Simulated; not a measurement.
Set up this calculation, as the native input.

- Task: relaxation of cell and atoms
- Functional: BLYP
- Potentials or basis: built-in PAW
- Cutoff: 420 eV (not typed: the program's choice for these potentials)
- k mesh: 8 × 8 × 8
- Occupations: fermi-dirac, width 0.05 eV
- Spin: no spin polarisation

The system is LiPb.

```xyz
2
Lattice="3.5220 0.0000 0.0000 0.0000 3.5220 0.0000 0.0000 0.0000 3.5220" Properties=species:S:1:pos:R:3 pbc="T T T"
Pb    0.0000    0.0000    0.0000
Li    1.7610    1.7610    1.7610
```

These files were run (other wordings do the same):

input.yaml

```yaml
crystal:
  lattice:
    - [3.522, 0.0, 0.0]
    - [0.0, 3.522, 0.0]
    - [0.0, 0.0, 3.522]
  atoms:
    - { symbol: Pb, position: [0.0, 0.0, 0.0] }
    - { symbol: Li, position: [0.5, 0.5, 0.5] }
hamiltonian:
  xc: blyp
  pseudopotentials: { kind: paw }
kpoints:
  mp_grid: { grid: [8, 8, 8] }
scf:
  occupations: { method: fermi_dirac, width: 0.05 }
output:
  forces: true
  stress: true
  eigenvalues: true
relax:
  f_tol: 0.01
  max_steps: 40
  cell: { stress_tol: 0.05 }
```

Potentials or basis: built-in PAW.

The run is started by

```console
$ dft run input.yaml --threads 2 --pin off --max-ram 5632MiB --backend cpu --events-out ev --progress --plain --runs-dir out
```

Results of the run:

The relaxed volume is 24.24 Å³/atom and the relaxed cell is a = 3.646 Å, b = 3.646 Å, c = 3.646 Å, α = 90.00°, β = 90.00°, γ = 90.00°. The space group after relaxing (to 0.05 Å) is Pm-3m (No. 221), the energy gained by relaxing is 24.5 meV/atom and the ionic steps are 5. The pressure after relaxing is 0.0 GPa and the band gap on the k mesh is none (metal or under the smearing width).

Caveat: the plane-wave basis is chosen anew once the cell has moved, so the energies of steps on either side of that aren't comparable; the PAW data sets come from PBE, with cores solved anew for the run's functional, which leaves a small shift of forces and pressure.

It took 4.3 s on 2 threads of Intel(R) Xeon(R) Platinum 8259CL CPU @ 2.50GHz (Skylake/Cascade Lake), on a shared host, peak memory 0.39 GiB.
